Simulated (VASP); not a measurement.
Here is a VASP 6.6.1 calculation.

The input INCAR:

```
ALGO     = Fast           # electronic algorithm
EDIFF    = 1E-7           # SCF threshold, eV
ENCUT    = 520            # plane-wave cutoff, eV
GGA      = PE             # functional
ISIF     = 2              # what is computed and relaxed
ISMEAR   = -1             # smearing method
LASPH    = True           # aspherical terms in the spheres
LCHARG   = False          # write CHGCAR
LREAL    = False          # projectors in reciprocal space
LWAVE    = False          # write WAVECAR
NBANDS   = 14             # bands
NELM     = 100            # most SCF steps
PREC     = Accurate       # precision mode
SIGMA    = 0.1            # smearing width, eV
```

File KPOINTS:

```
k-points
0
Gamma
  8 8 8
```

File POSCAR:

```
NbH2
1.0
    0.0000000000      2.2815000000      2.2815000000
    2.2815000000      0.0000000000      2.2815000000
    2.2815000000      2.2815000000      0.0000000000
Nb H
1 2
Direct
    0.0021915407     -0.0021915407     -0.0021915407
    0.2500000000      0.2500000000      0.2500000000
    0.7500000000      0.7500000000      0.7500000000
```

Potentials or basis: VASP PAW PBE potentials, release 64 (Nb_sv, H).

The run is started by

```bash
$ cat potpaw_PBE.64/Nb_sv/POTCAR potpaw_PBE.64/H/POTCAR > POTCAR
$ mpirun -np 1 vasp_std > vasp.out
```

Problem. What does it give for the largest force?

Solution. 0.083 eV/Å.

Problem. Estimate the band gap on the k mesh.

Solution. None (metal or under the smearing width).

Problem. What does it give for the pressure?

Solution. -0.5 GPa.

Forces on the atoms (eV/Å):
```
Nb   0.083  0.000  0.000
H   -0.042  0.000  0.000
H   -0.042  0.000  0.000
```

Time and hardware: the PBE single point behind this (3 atoms in its input) took 33 s on one MPI rank of AMD EPYC 7R13 (Zen 3). The host was shared with other jobs.
